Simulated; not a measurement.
Input file:

```yaml
crystal:
  lattice:
    - [2.3668, -3.70415, 0.0]
    - [2.3668, 3.70415, 0.0]
    - [0.0, 0.0, 13.943]
  atoms:
    - { symbol: Hg, position: [0.3414, 0.6586, 0.9961] }
    - { symbol: Hg, position: [0.6586, 0.3414, 0.4961] }
    - { symbol: I, position: [0.0894, 0.9106, 0.8632] }
    - { symbol: I, position: [0.9106, 0.0894, 0.3632] }
    - { symbol: I, position: [0.5931, 0.4069, 0.1289] }
    - { symbol: I, position: [0.4069, 0.5931, 0.6289] }
basis:
  ecutwfc: 420
kpoints:
  mp_grid: { grid: [8, 8, 2] }
hamiltonian:
  xc: pbe
  dispersion: d3bj
scf:
  occupations: { method: gaussian, width: 0.02 }
output:
  forces: true
  stress: true
  eigenvalues: true
  write_density: true
  write_potential: true
  elf: true
  volumetric_format: npy
relax:
  adjacent_minimum: "off"
  f_tol: 0.005
  max_steps: 80
  cell: { stress_tol: 0.05 }
```

Command:
```bash
dft run input.yaml --threads 1 --pin off --max-ram 2560MiB --backend cpu --events-out ev --progress --plain --runs-dir out
```

Computed with an electronic-structure code, DFT PBE+D3(BJ), scalar-relativistic, plane waves, PAW.

From the run's log, abridged:

```
Pseudopotentials: kind: paw
Pseudopotential: Hg, paw, valence charge 20, recommended cutoff 420 eV (normal)
Pseudopotential: I, paw, valence charge 17, recommended cutoff 420 eV (normal)
Functional definition: PBE
Crystal: 6 atoms, lattice volume = 244.476 Å³
Basis set: ecut = 420 eV, 4801 PW (Γ), exchange–correlation on 60×60×192 points (8 copies of the dense FFT grid, shifted against one another)
Bands: 65, of which v1, the nominal top of the filled ones, is band 54 counted from 1 (53 counted from 0)
Symmetry: 4 space group operations
Space group: Cmc21 (ITA 36), of the structure as read, at distance tolerance 6.3e-5 Å
k-points: 42 of 128
Initial density: superposition of atomic densities (neutral atoms: chi_scale 0, normalization atom), corrected by the library's trained network
Initial wavefunctions: pseudopotential atomic-orbital guess
Functional: x = pbe(κ = 0.804, μ = 0.21951497), c = pbe(β = 0.06672455)
SCF iter   1: F=—  HF=-57681.965916 eV  |F-HF|=—  |Δ(HF+E_count)|=         —  Δρ=8.82e-4  dr2=2.59e-3  ethr=1.77e-3  ⟨swp⟩=8.4  Hψ=11987  notcnv=0  defer=11
SCF iter   2: F=—  HF=-57681.969512 eV  |F-HF|=—  |Δ(HF+E_count)|=   3.60e-3  Δρ=5.11e-4  dr2=8.45e-4  ethr=2.40e-6  ⟨swp⟩=3.7  Hψ=6959  notcnv=0  defer=202
SCF iter   3: F=—  HF=-57681.969588 eV  |F-HF|=—  |Δ(HF+E_count)|=   7.57e-5  Δρ=3.01e-4  dr2=2.20e-4  ethr=7.82e-7  ⟨swp⟩=2.0  Hψ=2819  notcnv=0  defer=202
SCF iter   4: F=—  HF=-57681.969732 eV  |F-HF|=—  |Δ(HF+E_count)|=   1.44e-4  Δρ=4.73e-5  dr2=9.74e-6  ethr=2.03e-7  ⟨swp⟩=2.0  Hψ=3617  notcnv=0  defer=202
SCF iter   5: F=—  HF=-57681.969969 eV  |F-HF|=—  |Δ(HF+E_count)|=   2.36e-4  Δρ=2.35e-5  dr2=3.74e-6  ethr=9.01e-9  ⟨swp⟩=2.0  Hψ=2999  notcnv=0  defer=202
SCF iter   6: F=—  HF=-57681.969969 eV  |F-HF|=—  |Δ(HF+E_count)|=   4.48e-7  Δρ=6.34e-6  dr2=2.39e-7  ethr=3.47e-9  ⟨swp⟩=2.0  Hψ=3029  notcnv=0  defer=202
SCF iter   7: F=-57681.969969 eV  HF=-57681.969969 eV  |F-HF|=3.57e-9  |Δ(HF+E_count)|=   7.03e-8  Δρ=1.87e-6  dr2=1.44e-8  ethr=9.26e-11  ⟨swp⟩=17.9  Hψ=21774  notcnv=0
SCF 1 converged in 7 iterations: F = -57681.969969 eV  dr2 = 1.44e-8
relax step   1: F+E_penalty+E_count = -57681.96996920 eV  Δ(F+E_penalty+E_count) = +0.000e0 eV  max|allowed force component| = 2.355e-1 eV/Å  Δτ_max = 0.0000 Å  P = +0.445 GPa  Ω = 244.476 Å³  (7 SCF iters, dr2 threshold 1.00e-7 eV, accepted)
Crystal: 6 atoms, lattice volume = 237.435 Å³
Basis set: ecut = 420 eV, 4631 PW (Γ), exchange–correlation on 60×60×192 points (8 copies of the dense FFT grid, shifted against one another)
Initial density: handed on by an earlier stage of this run
Initial wavefunctions: those handed on with the density
SCF iter   1: F=—  HF=-57682.019887 eV  |F-HF|=—  |Δ(HF+E_count)|=         —  Δρ=7.09e-3  dr2=9.72e-2  ethr=8.51e-5  ⟨swp⟩=4.1  Hψ=13302  notcnv=0
SCF iter   2: F=—  HF=-57681.997651 eV  |F-HF|=—  |Δ(HF+E_count)|=   2.22e-2  Δρ=3.27e-3  dr2=1.08e-2  ethr=8.51e-5  ⟨swp⟩=3.0  Hψ=6392  notcnv=0
SCF iter   3: F=—  HF=-57681.996977 eV  |F-HF|=—  |Δ(HF+E_count)|=   6.73e-4  Δρ=9.89e-4  dr2=8.98e-4  ethr=1.00e-5  ⟨swp⟩=2.2  Hψ=4983  notcnv=0
SCF iter   4: F=—  HF=-57681.997268 eV  |F-HF|=—  |Δ(HF+E_count)|=   2.90e-4  Δρ=1.55e-4  dr2=6.12e-5  ethr=8.32e-7  ⟨swp⟩=2.1  Hψ=3718  notcnv=0
SCF iter   5: F=—  HF=-57681.997520 eV  |F-HF|=—  |Δ(HF+E_count)|=   2.53e-4  Δρ=4.72e-5  dr2=6.22e-6  ethr=5.66e-8  ⟨swp⟩=2.0  Hψ=3680  notcnv=0
SCF iter   6: F=—  HF=-57681.997526 eV  |F-HF|=—  |Δ(HF+E_count)|=   5.92e-6  Δρ=1.94e-5  dr2=8.33e-7  ethr=5.76e-9  ⟨swp⟩=2.0  Hψ=4662  notcnv=0
SCF iter   7: F=-57681.997527 eV  HF=-57681.997527 eV  |F-HF|=5.60e-8  |Δ(HF+E_count)|=   5.42e-7  Δρ=3.77e-6  dr2=4.92e-8  ethr=5.56e-10  ⟨swp⟩=13.5  Hψ=21221  notcnv=0
SCF 2 converged in 7 iterations: F = -57681.997527 eV  dr2 = 4.92e-8
relax step   2: F+E_penalty+E_count = -57681.99752699 eV  Δ(F+E_penalty+E_count) = -2.756e-2 eV  max|allowed force component| = 1.133e-1 eV/Å  Δτ_max = 0.1248 Å  P = -0.216 GPa  Ω = 237.435 Å³  energy of the carried Pulay correction = +1.024e-3 eV  (7 SCF iters, dr2 threshold 6.00e-7 eV, accepted)
Crystal: 6 atoms, lattice volume = 236.253 Å³
Basis set: ecut = 420 eV, 4615 PW (Γ), exchange–correlation on 60×60×192 points (8 copies of the dense FFT grid, shifted against one another)
SCF iter   1: F=—  HF=-57682.016022 eV  |F-HF|=—  |Δ(HF+E_count)|=         —  Δρ=4.95e-3  dr2=3.17e-2  ethr=2.99e-5  ⟨swp⟩=4.3  Hψ=13214  notcnv=0
SCF iter   2: F=—  HF=-57682.008272 eV  |F-HF|=—  |Δ(HF+E_count)|=   7.75e-3  Δρ=2.32e-3  dr2=4.78e-3  ethr=2.94e-5  ⟨swp⟩=3.0  Hψ=5366  notcnv=0
SCF iter   3: F=—  HF=-57682.007999 eV  |F-HF|=—  |Δ(HF+E_count)|=   2.73e-4  Δρ=5.45e-4  dr2=2.99e-4  ethr=4.43e-6  ⟨swp⟩=2.0  Hψ=4997  notcnv=0
SCF iter   4: F=—  HF=-57682.008336 eV  |F-HF|=—  |Δ(HF+E_count)|=   3.37e-4  Δρ=7.86e-5  dr2=1.63e-5  ethr=2.77e-7  ⟨swp⟩=2.6  Hψ=4590  notcnv=0
SCF iter   5: F=—  HF=-57682.008343 eV  |F-HF|=—  |Δ(HF+E_count)|=   6.70e-6  Δρ=2.51e-5  dr2=1.96e-6  ethr=1.51e-8  ⟨swp⟩=2.0  Hψ=4662  notcnv=0
SCF iter   6: F=-57682.008345 eV  HF=-57682.008345 eV  |F-HF|=2.34e-7  |Δ(HF+E_count)|=   2.27e-6  Δρ=6.57e-6  dr2=1.56e-7  ethr=5.56e-10  ⟨swp⟩=14.1  Hψ=21881  notcnv=0
SCF 3 converged in 6 iterations: F = -57682.008345 eV  dr2 = 1.56e-7
relax step   3: F+E_penalty+E_count = -57682.00834511 eV  Δ(F+E_penalty+E_count) = -1.082e-2 eV  max|allowed force component| = 4.332e-2 eV/Å  Δτ_max = 0.0819 Å  P = -0.076 GPa  Ω = 236.253 Å³  energy of the carried Pulay correction = +1.199e-3 eV  (6 SCF iters, dr2 threshold 6.00e-7 eV, accepted)
Crystal: 6 atoms, lattice volume = 233.618 Å³
Basis set: ecut = 420 eV, 4575 PW (Γ), exchange–correlation on 60×60×192 points (8 copies of the dense FFT grid, shifted against one another)
SCF iter   1: F=—  HF=-57682.020391 eV  |F-HF|=—  |Δ(HF+E_count)|=         —  Δρ=3.77e-3  dr2=2.01e-2  ethr=1.77e-5  ⟨swp⟩=4.1  Hψ=14361  notcnv=0
SCF iter   2: F=—  HF=-57682.015219 eV  |F-HF|=—  |Δ(HF+E_count)|=   5.17e-3  Δρ=1.72e-3  dr2=3.05e-3  ethr=1.77e-5  ⟨swp⟩=2.2  Hψ=5130  notcnv=0
SCF iter   3: F=—  HF=-57682.014936 eV  |F-HF|=—  |Δ(HF+E_count)|=   2.83e-4  Δρ=4.36e-4  dr2=2.15e-4  ethr=2.82e-6  ⟨swp⟩=2.0  Hψ=4760  notcnv=0
SCF iter   4: F=—  HF=-57682.015003 eV  |F-HF|=—  |Δ(HF+E_count)|=   6.71e-5  Δρ=6.61e-5  dr2=1.11e-5  ethr=1.99e-7  ⟨swp⟩=2.0  Hψ=4205  notcnv=0
SCF iter   5: F=—  HF=-57682.015238 eV  |F-HF|=—  |Δ(HF+E_count)|=   2.36e-4  Δρ=2.14e-5  dr2=1.16e-6  ethr=1.03e-8  ⟨swp⟩=2.0  Hψ=4662  notcnv=0
SCF iter   6: F=-57682.015240 eV  HF=-57682.015239 eV  |F-HF|=1.04e-7  |Δ(HF+E_count)|=   1.31e-6  Δρ=6.29e-6  dr2=1.04e-7  ethr=1.09e-10  ⟨swp⟩=10.8  Hψ=20166  notcnv=0
SCF 4 converged in 6 iterations: F = -57682.015240 eV  dr2 = 1.04e-7
relax step   4: F+E_penalty+E_count = -57682.01523956 eV  Δ(F+E_penalty+E_count) = -6.894e-3 eV  max|allowed force component| = 6.662e-2 eV/Å  Δτ_max = 0.0738 Å  P = +0.189 GPa  Ω = 233.618 Å³  energy of the carried Pulay correction = +1.591e-3 eV  (6 SCF iters, dr2 threshold 1.17e-7 eV, accepted)
Crystal: 6 atoms, lattice volume = 232.044 Å³
Basis set: ecut = 420 eV, 4531 PW (Γ), exchange–correlation on 60×60×192 points (8 copies of the dense FFT grid, shifted against one another)
SCF iter   1: F=—  HF=-57682.018698 eV  |F-HF|=—  |Δ(HF+E_count)|=         —  Δρ=6.84e-4  dr2=1.13e-3  ethr=9.96e-7  ⟨swp⟩=3.6  Hψ=14472  notcnv=0
SCF iter   2: F=—  HF=-57682.018483 eV  |F-HF|=—  |Δ(HF+E_count)|=   2.14e-4  Δρ=3.46e-4  dr2=1.32e-4  ethr=9.96e-7  ⟨swp⟩=2.7  Hψ=4165  notcnv=0
SCF iter   3: F=—  HF=-57682.018704 eV  |F-HF|=—  |Δ(HF+E_count)|=   2.20e-4  Δρ=1.05e-4  dr2=1.13e-5  ethr=1.22e-7  ⟨swp⟩=2.3  Hψ=3604  notcnv=0
SCF iter   4: F=—  HF=-57682.018707 eV  |F-HF|=—  |Δ(HF+E_count)|=   3.56e-6  Δρ=1.24e-5  dr2=5.14e-7  ethr=1.04e-8  ⟨swp⟩=2.2  Hψ=3489  notcnv=0
SCF iter   5: F=-57682.018708 eV  HF=-57682.018708 eV  |F-HF|=5.86e-8  |Δ(HF+E_count)|=   3.84e-7  Δρ=4.13e-6  dr2=5.86e-8  ethr=3.91e-10  ⟨swp⟩=13.2  Hψ=20587  notcnv=0
SCF 5 converged in 5 iterations: F = -57682.018708 eV  dr2 = 5.86e-8
relax step   5: F+E_penalty+E_count = -57682.01870777 eV  Δ(F+E_penalty+E_count) = -3.468e-3 eV  max|allowed force component| = 2.352e-2 eV/Å  Δτ_max = 0.0130 Å  P = +0.082 GPa  Ω = 232.044 Å³  energy of the carried Pulay correction = +1.828e-3 eV  (5 SCF iters, dr2 threshold 4.22e-7 eV, accepted)
Crystal: 6 atoms, lattice volume = 231.863 Å³
Basis set: ecut = 420 eV, 4519 PW (Γ), exchange–correlation on 60×60×192 points (8 copies of the dense FFT grid, shifted against one another)
SCF iter   1: F=—  HF=-57682.019338 eV  |F-HF|=—  |Δ(HF+E_count)|=         —  Δρ=6.08e-4  dr2=5.37e-4  ethr=7.28e-7  ⟨swp⟩=3.1  Hψ=13491  notcnv=0
SCF iter   2: F=—  HF=-57682.019213 eV  |F-HF|=—  |Δ(HF+E_count)|=   1.25e-4  Δρ=2.77e-4  dr2=6.96e-5  ethr=4.98e-7  ⟨swp⟩=2.0  Hψ=4552  notcnv=0
SCF iter   3: F=—  HF=-57682.019429 eV  |F-HF|=—  |Δ(HF+E_count)|=   2.16e-4  Δρ=7.66e-5  dr2=5.79e-6  ethr=6.44e-8  ⟨swp⟩=2.0  Hψ=4537  notcnv=0
SCF iter   4: F=—  HF=-57682.019432 eV  |F-HF|=—  |Δ(HF+E_count)|=   2.98e-6  Δρ=1.28e-5  dr2=4.78e-7  ethr=5.36e-9  ⟨swp⟩=2.0  Hψ=4440  notcnv=0
SCF iter   5: F=-57682.019432 eV  HF=-57682.019432 eV  |F-HF|=4.04e-8  |Δ(HF+E_count)|=   1.58e-7  Δρ=3.95e-6  dr2=4.96e-8  ethr=7.29e-11  ⟨swp⟩=12.6  Hψ=19644  notcnv=0
SCF 6 converged in 5 iterations: F = -57682.019432 eV  dr2 = 4.96e-8
relax step   6: F+E_penalty+E_count = -57682.01943185 eV  Δ(F+E_penalty+E_count) = -7.241e-4 eV  max|allowed force component| = 1.360e-3 eV/Å  Δτ_max = 0.0110 Å  P = +0.007 GPa  Ω = 231.863 Å³  energy of the carried Pulay correction = +1.855e-3 eV  (5 SCF iters, dr2 threshold 7.87e-8 eV, accepted)
Initial wavefunctions: pseudopotential atomic-orbital guess (no wavefunctions were taken with the density)
SCF iter   1: F=—  HF=-57682.016159 eV  |F-HF|=—  |Δ(HF+E_count)|=         —  Δρ=1.43e-4  dr2=3.40e-6  ethr=1.20e-6  ⟨swp⟩=4.3  Hψ=19590  notcnv=0
SCF iter   2: F=—  HF=-57682.017269 eV  |F-HF|=—  |Δ(HF+E_count)|=   1.11e-3  Δρ=7.15e-5  dr2=7.77e-7  ethr=3.15e-9  ⟨swp⟩=2.0  Hψ=4983  notcnv=0
SCF iter   3: F=—  HF=-57682.017569 eV  |F-HF|=—  |Δ(HF+E_count)|=   3.00e-4  Δρ=1.03e-5  dr2=2.83e-8  ethr=7.19e-10  ⟨swp⟩=2.0  Hψ=3876  notcnv=0
SCF iter   4: F=—  HF=-57682.017575 eV  |F-HF|=—  |Δ(HF+E_count)|=   5.43e-6  Δρ=8.18e-7  dr2=2.14e-9  ethr=2.62e-11  ⟨swp⟩=2.0  Hψ=4834  notcnv=0
SCF iter   5: F=—  HF=-57682.017575 eV  |F-HF|=—  |Δ(HF+E_count)|=   1.16e-8  Δρ=3.42e-7  dr2=5.17e-10  ethr=1.98e-12  ⟨swp⟩=2.3  Hψ=4041  notcnv=0
SCF iter   6: F=-57682.017575 eV  HF=-57682.017575 eV  |F-HF|=8.00e-11  |Δ(HF+E_count)|=   1.09e-9  Δρ=1.01e-7  dr2=3.70e-11  ethr=1.00e-12  ⟨swp⟩=6.8  Hψ=14922  notcnv=0
SCF 7 converged in 6 iterations: F = -57682.017575 eV  dr2 = 3.70e-11
SCF converged after 6 iterations
Free energy (F): -57682.017575 eV
Harris-Foulkes:  -57682.017575 eV  (|F-HF|=8.00e-11)
Internal energy: -57682.017575 eV  (E = F + TS)
E sigma→0 (E₀):  -57682.017575 eV
Fermi energy:    6.666761 eV
--- Per-component energies (eV) ---
  E_band       = -2588.401762
  E_kinetic    = 1960.177002
  E_local      = -15525.506014  (includes V_loc(G=0)·N_el)
  E_nonlocal   = -218.008620
  E_hartree    = 7387.956577
  E_xc         = -950.755114
  E_vxc        = -1035.629058  (∫ρ·V_xc dr)
  E_paw        = -39152.173586  (= ΣΔE_a)
  E_vpaw       = -2545.350397  (= ΣTr[D̂ρ^β])
  E_aug_tail   = 0.001836  (compensation charges beyond the density's cutoff)
  E_ewald      = -11181.837579
  E_disp       = -1.872077  (pairwise vdW)
  E_smearing   =  0.000000  (= −TS)
--- Forces (eV/Å), atoms counted from 1 ---
  atom   1  Hg     0.00000000    -0.00076997     0.00079583
  atom   2  Hg     0.00000000     0.00076997     0.00079583
  atom   3  I      0.00000000    -0.00021208    -0.00130601
  atom   4  I      0.00000000     0.00021208    -0.00130601
  atom   5  I      0.00000000    -0.00108232     0.00051014
  atom   6  I      0.00000000     0.00108232     0.00051014
--- Stress (GPa, compression-positive) ---
       -0.004224       0.000000       0.000000
        0.000000       0.023414       0.000000
        0.000000       0.000000       0.002760
  P = ⅓ Tr σ = 0.0073 GPa (0.073 kbar)
--- Band table (eV; the first three rows and the last of 42) ---
  k-point 0: bands = ["-108.1159", "-108.1159", "-56.6897", "-56.6897", "-56.5319", "-56.5319", "-56.5182", "-56.5181", "-38.2985", "-38.2981", "-38.2969", "-38.2965", "-38.2452", "-38.2452", "-38.2377", "-38.2377", "-38.2288", "-38.2288", "-38.2267", "-38.2267", "-38.0653", "-38.0653", "-38.0644", "-38.0644", "-38.0556", "-38.0556", "-38.0550", "-38.0550", "-6.4281", "-6.1496", "-5.9792", "-5.6224", "-0.7137", "-0.6052", "-0.2781", "-0.2481", "-0.2188", "-0.2178", "0.1038", "0.1041", "0.1639", "0.1657", "1.7869", "2.3516", "3.6444", "4.4981", "5.1539", "5.4034", "5.4421", "5.5840", "5.5905", "5.6144", "5.6186", "5.7293", "7.6843", "8.8786", "9.9927", "10.1335", "11.3095", "11.3596", "12.794 ...
  k-point 1: bands = ["-108.1159", "-108.1159", "-56.6897", "-56.6897", "-56.5319", "-56.5319", "-56.5182", "-56.5182", "-38.2983", "-38.2983", "-38.2967", "-38.2967", "-38.2452", "-38.2452", "-38.2377", "-38.2377", "-38.2288", "-38.2288", "-38.2267", "-38.2267", "-38.0653", "-38.0653", "-38.0644", "-38.0644", "-38.0556", "-38.0556", "-38.0550", "-38.0550", "-6.3341", "-6.3341", "-5.7562", "-5.7562", "-0.6553", "-0.6553", "-0.2649", "-0.2649", "-0.2183", "-0.2183", "0.1039", "0.1039", "0.1647", "0.1647", "2.0013", "2.0013", "4.2107", "4.2107", "5.1630", "5.1630", "5.4210", "5.4210", "5.6009", "5.6009", "5.7497", "5.7497", "8.3113", "8.3113", "10.0788", "10.0788", "11.3363", "11.3363", "13.14 ...
  k-point 2: bands = ["-108.1159", "-108.1159", "-56.6897", "-56.6897", "-56.5319", "-56.5319", "-56.5182", "-56.5182", "-38.2985", "-38.2981", "-38.2969", "-38.2965", "-38.2452", "-38.2452", "-38.2377", "-38.2377", "-38.2288", "-38.2288", "-38.2267", "-38.2267", "-38.0652", "-38.0652", "-38.0644", "-38.0644", "-38.0556", "-38.0556", "-38.0550", "-38.0550", "-6.3780", "-6.1112", "-5.9526", "-5.6165", "-0.6988", "-0.5875", "-0.2647", "-0.2418", "-0.2113", "-0.2074", "0.1001", "0.1030", "0.1700", "0.1714", "1.8362", "2.2744", "3.6369", "4.3980", "4.9144", "5.0030", "5.2328", "5.3628", "5.3667", "5.4836", "5.6348", "5.7652", "7.9759", "8.7596", "10.3453", "10.5222", "11.1213", "11.2448", "12.76 ...
  k-point 41: bands = ["-108.1159", "-108.1159", "-56.6898", "-56.6898", "-56.5320", "-56.5320", "-56.5182", "-56.5182", "-38.2984", "-38.2984", "-38.2968", "-38.2968", "-38.2449", "-38.2449", "-38.2374", "-38.2374", "-38.2286", "-38.2286", "-38.2265", "-38.2265", "-38.0651", "-38.0651", "-38.0645", "-38.0645", "-38.0554", "-38.0554", "-38.0551", "-38.0551", "-5.8254", "-5.8254", "-5.7180", "-5.7180", "-0.4770", "-0.4770", "-0.1376", "-0.1376", "-0.1313", "-0.1313", "0.1062", "0.1062", "0.1719", "0.1719", "1.7245", "1.7245", "2.8730", "2.8730", "4.0253", "4.0253", "4.3915", "4.3915", "5.2510", "5.2510", "5.3849", "5.3849", "7.8211", "7.8211", "10.6233", "10.6233", "11.7770", "11.7770", "11.9 ...
--- Relaxed structure (6 steps of the walk, 6 accepted, 1 SCFs on fresh bases) ---
  F+E_penalty+E_count = -57682.01757469 eV   max|allowed force component| = 1.306e-3 eV/Å   (the final SCF, on the basis selected at the relaxed cell)
  cell:  # Å, volume = 231.8625 Å³
    - [2.28161183, -3.74331377, 0.0]
    - [2.28161183, 3.74331377, 0.0]
    - [0.0, 0.0, 13.57383553]
  atoms:
    - { symbol: Hg, position: [0.34873114, 0.65126885, 0.99626104] }
    - { symbol: Hg, position: [0.65126885, 0.34873114, 0.49626104] }
    - { symbol: I, position: [0.08927706, 0.91072293, 0.85979927] }
    - { symbol: I, position: [0.91072293, 0.08927706, 0.35979927] }
    - { symbol: I, position: [0.60870267, 0.39129732, 0.13213967] }
    - { symbol: I, position: [0.39129732, 0.60870267, 0.63213967] }
```

The relaxation met its thresholds.

Time: 8.9 min on 1 thread of Arm Neoverse V1, on a shared host, peak memory 0.77 GiB.

Spin–orbit coupling is left out, which can shift energies with elements as heavy as these.